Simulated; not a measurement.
SrTiO$_{3}$ in the program, settings compared

Launch command:

```bash
dft run input.yaml --threads 1 --pin off --max-ram 2560MiB --backend cpu --events-out ev --progress --plain --runs-dir out
```

The input file (plane waves):

```yaml
crystal:
  lattice:
    - [3.86583736, 0.0, 0.0]
    - [0.0, 3.86583736, 0.0]
    - [0.0, 0.0, 3.86583736]
  atoms:
    - { symbol: Sr, position: [0.5, 0.5, 0.5] }
    - { symbol: Ti, position: [0.0, 0.0, 0.0] }
    - { symbol: O, position: [0.5, 0.0, 0.0] }
    - { symbol: O, position: [0.0, 0.5, 0.0] }
    - { symbol: O, position: [0.0, 0.0, 0.5] }
  symmetry: { tolerance: 0.0003 }
kpoints:
  mp_grid: { grid: [5, 5, 5], shift: [0, 0, 0] }
magnetization:
  spin_polarized: false
scf:
  occupations: { method: fermi_dirac }
hamiltonian:
  pseudopotentials: { kind: paw }
  xc: r2scan
basis:
  ecutwfc: 500
output:
  forces: true
  stress: true
  eigenvalues: true
relax:
  max_steps: 40
  cell: {}
```

Origin of the cell: a database entry, scaled a little.

The smearing width isn't typed, so it takes its default of 0.1 eV.

Output of this run (shortened):

```
SCF iter   1: F=—  HF=-7774.567113 eV  Δρ=2.02e-2  dr2=2.79e-1  dr2_τ=2.70e-1
SCF iter   2: F=—  HF=-7774.685281 eV  Δρ=8.50e-3  dr2=1.69e-2  dr2_τ=1.23e-2  defer=3
SCF iter   3: F=—  HF=-7774.684140 eV  Δρ=3.49e-3  dr2=3.58e-3  dr2_τ=3.71e-4  defer=3
SCF iter   4: F=—  HF=-7774.684070 eV  Δρ=1.12e-3  dr2=3.82e-4  dr2_τ=7.68e-5  defer=3
SCF iter   5: F=—  HF=-7774.684027 eV  Δρ=2.17e-4  dr2=1.86e-5  dr2_τ=1.74e-6  defer=3
SCF iter   6: F=—  HF=-7774.684030 eV  Δρ=5.61e-5  dr2=1.99e-6  dr2_τ=1.45e-7  defer=3
SCF iter   7: F=-7774.684030 eV  HF=-7774.684030 eV  Δρ=1.08e-5  dr2=6.90e-8  dr2_τ=7.90e-9
relax step   1: F+E_penalty+E_count = -7774.684030 eV  Δ(F+E_penalty+E_count) = +0.000e0 eV  max|allowed force component| = 0.0 eV/Å  Δτ_max = 0.0000 Å  P = +6.448 GPa  Ω = 57.774 Å³  (7 SCF […]
relax step   2: F+E_penalty+E_count = -7774.719469 eV  Δ(F+E_penalty+E_count) = -3.544e-2 eV  max|allowed force component| = 0.0 eV/Å  Δτ_max = 0.0000 Å  P = +0.545 GPa  Ω = 59.471 Å³  energy […]
relax step   3: F+E_penalty+E_count = -7774.719681 eV  Δ(F+E_penalty+E_count) = -2.124e-4 eV  max|allowed force component| = 0.0 eV/Å  Δτ_max = 0.0000 Å  P = +0.028 GPa  Ω = 59.633 Å³  energy […]
relax step   4: F+E_penalty+E_count = -7774.720533 eV  Δ(F+E_penalty+E_count) = -8.517e-4 eV  max|allowed force component| = 0.0 eV/Å  Δτ_max = 0.0000 Å  P = +0.018 GPa  Ω = 59.633 Å³  stress off target by 1.84e-2 GPa […]
SCF 4 converged in 7 iterations: F = -7774.720533 eV  dr2 = 1.01e-12
basis re-selected at this cell: Δ(F+E_penalty+E_count) = -8.517e-4 eV, ΔP = -0.009 GPa vs the last step (what re-selecting the basis moved, of the pressure what is left beyond the Pulay corre […]
SCF converged after 7 iterations
Free energy (F): -7774.720533 eV
Harris-Foulkes:  -7774.720533 eV  (|F-HF|=1.82e-12)
Internal energy: -7774.720529 eV  (E = F + TS)
E sigma→0 (E₀):  -7774.720531 eV
Entropy (-TS):   -0.000004 eV (-0.001 meV/atom)
Fermi energy:    10.766363 eV
--- Per-component energies (eV) ---
  E_band       = -242.074563
  E_kinetic    = 1051.751492
  E_local      = -2383.620437  (includes V_loc(G=0)·N_el)
  E_nonlocal   = 344.399029
  E_hartree    = 834.109162
  E_xc         = -481.617134
  E_vxc        = -634.325798  (∫ρ·V_xc dr)
  E_paw        = -4249.332531  (= ΣΔE_a)
  E_vpaw       = -327.602189  (= ΣTr[D̂ρ^β])
  E_aug_tail   = 0.003482  (compensation charges beyond the density's cutoff)
  E_vtau       = 39.101539  (kinetic-family band-sum trace: ∫τ·v_τ [+ j·A + Jᵃ·Aᵃ] dr)
  E_ewald      = -2889.918275
  E_core_change = -0.495316  (= ΣΔE_core)
  E_smearing   = -0.000004  (= −TS)
  Σ components = -7774.720533   (vs F -7774.720533, Δ=0.00e0)
--- Forces (eV/Å), atoms counted from 1 ---
  atom   1  Sr     0.000000    -0.000000    -0.000000
  atom   2  Ti    -0.000000    -0.000000    -0.000000
  atom   3  O      0.000000     0.000000     0.000000
  atom   4  O      0.000000    -0.000000     0.000000
  atom   5  O      0.000000     0.000000     0.000000
  max |Σ_I F_I| component: 0.0 eV/Å
--- Stress (GPa, compression-positive) ---
        0.018433      -0.000000      -0.000000
       -0.000000       0.018433       0.000000
       -0.000000       0.000000       0.018433
  P = ⅓ Tr σ = 0.0184 GPa (0.184 kbar)
--- Relaxed structure (3 steps of the walk, 3 accepted, 1 SCFs on fresh bases) ---
  F+E_penalty+E_count = -7774.720533 eV   max|allowed force component| = 0.0 eV/Å   (the final SCF, on the basis selected at the relaxed cell)
  cell:  # Å, volume = 59.6330 Å³
    - [3.906870, 0.0, 0.0]
    - [0.0, 3.906870, 0.0]
    - [0.0, 0.0, 3.906870]
  atoms:
    - { symbol: Sr, position: [0.5, 0.5, 0.5] }
    - { symbol: Ti, position: [0.0, 0.0, 0.0] }
    - { symbol: O, position: [0.5, 0.0, 0.0] }
    - { symbol: O, position: [0.0, 0.5, 0.0] }
    - { symbol: O, position: [0.0, 0.0, 0.5] }
```

The same input was run again with these changes:

1. `hamiltonian.hubbard` default → { sites: [{ species: Ti, l: d, u_eff: 5.0 }], double_counting: fll }; `accuracy` default → low; `kpoints.mp_grid.grid` [5, 5, 5] → [2, 2, 2]
2. `basis.ecutwfc` 500 → "250 eV"; `scf.occupations.method` fermi_dirac → methfessel_paxton; `scf.occupations.width` default → 0.025
3. `scf.occupations.method` fermi_dirac → gaussian; `scf.occupations.width` default → 0.001
4. `kpoints.mp_grid.shift` [0, 0, 0] → [0.5, 0.5, 0.5]; `hamiltonian.xc` r2scan → pbe

```csv
run,end,SCF iterations,volume (Å³/atom),max force component (eV/Å),moment (μB),ΔE(σ→0) (meV/atom)
base,converged,24,11.93,0.000,–,0
1,converged,29,12.19,0.000,–,–
2,relaxation steps ran out,200,–,–,–,–
3,converged,24,11.93,0.000,–,0.00
4,converged,30,12.20,0.000,–,–
```

Energies are compared only where functional, datasets, charge and starting cell are the same.

Not properties of the system: run 1 (too coarse or loose: `accuracy` = low, `kpoints.mp_grid.grid` = [2, 2, 2]).

Caveats of the base run: the relaxation held the start's symmetry, so the end may be a saddle point.

The base run took 10 s of wall time on 1 CPU thread(s) of a shared host, from the program's own first density.
